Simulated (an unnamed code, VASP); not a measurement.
**One calculation of Al3Cu, two programs**

```
CELL_PARAMETERS angstrom
2.75976 0.00000 0.00000
0.00000 2.75976 0.00000
0.00000 0.00000 7.46298
ATOMIC_POSITIONS crystal
Cu 0.00000 0.00000 0.00000
Al 0.50000 0.50000 0.77388
Al 0.50000 0.50000 0.22612
Al 0.00000 0.00000 0.50000
```

Change from the starting cell: volume scaled by 0.98.

Alike in both runs: task single point; functional PBEsol; k mesh 10 × 10 × 4; occupations fermi-dirac, width 0.05 eV; no spin polarisation.

```csv
,VASP,unnamed code
version,VASP 6.6.1,unnamed code
potentials or method,"VASP PAW PBE potentials, release 64 (Cu, Al), cutoff 520 eV","all-electron LAPW, scalar-relativistic"
```

The unnamed code gave:

| Item | Value |
| --- | --- |
| gap on the k mesh at the Fermi level (eV) | none |
| pressure (GPa) | 3.3 |
| largest component of the traceless stress (GPa) | 0.83 |
| rms of the force components (eV/Å) | 0.073 |

Problem. What did VASP give for the same quantities?

Solution. gap on the k mesh at the Fermi level (eV): none; pressure (GPa): 3.8; largest component of the traceless stress (GPa): 0.81; rms of the force components (eV/Å): 0.065.

Atom by atom the forces differ by 0.008 eV/Å (rms over components). A gap of «none» marks a metal or a gap that the smearing closes. The unnamed code ran all-electron here, so the differences hold the error of VASP's frozen core and of both bases.

Caveats: the PAW data sets were made with another functional, which shifts forces and pressure a little (VASP).

Time and hardware:

- unnamed code: 17 s of wall time on 2 threads of an Arm Neoverse V1, started by `dft run input.yaml --threads 2 --pin off --max-ram 8192MiB --backend cpu --events-out ev --progress --plain --runs-dir out`.

Each time is that of a single run on a host shared with other jobs, which can slow it. A run may also have computed things that aren't shown. The unnamed code was a development build.
